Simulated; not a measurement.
Runs of the program on Ca. It takes space group I4/mmm (No. 139, tetragonal). The conventional cell has a = 4.410 Å, b = 4.410 Å, c = 4.392 Å, α = 90.00°, β = 90.00°, γ = 90.00°. Ca (site symmetry 4/mmm) is surrounded by 8 Ca at 3.81 Å. This isn't the form of Ca at room conditions, which is fcc.

```csv
level,cell,target pressure (GPa),gap on the mesh (eV),pressure (GPa),relaxed volume (Å³/atom)
r2SCAN+D3(BJ)-ATM,relaxed,-,none,0.0,(a)
r2SCAN+D4,relaxed,-,none,0.0,42.78
r2SCAN,relaxed,-,none,0.0,43.33
r2SCAN,relaxed to 10 GPa,10,none,10.0,-
r2SCAN,relaxed,0,none,0.0,43.33
r2SCAN+rVV10,relaxed,-,none,0.0,42.78
r2SCAN+D3(BJ),relaxed,-,none,0.0,42.36
r2SCAN,relaxed to 20 GPa,20,none,20.0,-
r2SCAN,relaxed to 5 GPa,5,none,5.0,-
r2SCAN,relaxed to 2 GPa,2,none,2.0,-
r2SCAN,relaxed to 30 GPa,30,none,30.0,-
```

Alike in all rows: task relaxation of cell and atoms; potentials or basis built-in PAW; no spin polarisation; k mesh 9 × 9 × 9; cutoff (eV) 500; smearing fermi-dirac 0.05 eV.

Task: Estimate the missing entries.

Result: (a) 42.49.

Caveats: the plane-wave basis is chosen anew once the cell has moved, so the energies of steps on either side of that aren't comparable; the PAW data sets come from PBE, with cores solved anew for the run's functional, which leaves a small shift of forces and pressure; pairwise dispersion overbinds metals, which lowers pressure and volume (some runs); the volume moved by over 15 % (some runs); the dispersion damping was fitted for another functional or another form of the correction (some runs).

A gap of «none» marks a metal or a gap under the smearing width.

Run times: 11 timed runs behind this took 5.2 to 12 s of wall time each (median 6.8 s), on 2 threads of Intel Xeon Platinum 8375C (Ice Lake). For example: r2SCAN+D4 cell relaxation, 5.2 s; r2SCAN+D3(BJ) cell relaxation, 6.2 s; r2SCAN cell relaxation (7 runs), 6.5 to 12 s each. The times give a sense of scale, and aren't a controlled comparison. The hosts were shared with other jobs. The program was a development build.
